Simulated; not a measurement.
GdRh:

```
CELL_PARAMETERS angstrom
3.43500 0.00000 0.00000
0.00000 3.43500 0.00000
0.00000 0.00000 3.43500
ATOMIC_POSITIONS crystal
Gd 0.00000 0.00000 0.00000
Rh 0.50000 0.50000 0.50000
```

Base run:

```yaml
Program: an electronic-structure code
Functional: PBE
Potentials_or_basis: built-in PAW
Cutoff: "420 eV (not typed: the program's choice for these potentials)"
k_mesh: 7 × 7 × 7
Occupations: fermi-dirac, width 0.05 eV
Spin: collinear spin, ferromagnetic start
Starting_moments: "[1.75, 0.15] μB"
Fixed_moment: 1.9 μB
```

Its results: pressure 3.5 GPa; site moments Gd +3.08; Rh -0.85 μB.

Question: The run is repeated on the same cell with these changes: fixed moment from 1.9 μB to 15.2 μB; moments at the start from [1.75, 0.15] to [14.0, 1.2]. What comes out?

Answer: Pressure 57.5 GPa; site moments Gd +8.61; Rh +4.01 μB.

Caveats: the total moment is fixed, so each spin has its own Fermi level; the thresholds are loose for stress; the starting moments weren't kept (some runs); the pressure on the cell as given is tens of GPa (some runs).

Of two timed runs behind this (PBE single point; inputs of 2 atoms), the shorter needed 2.5 s of wall time and the longer 13 s, on 2 threads of Arm Neoverse V1. The hosts were shared, so the times are rough. The program was a development build.
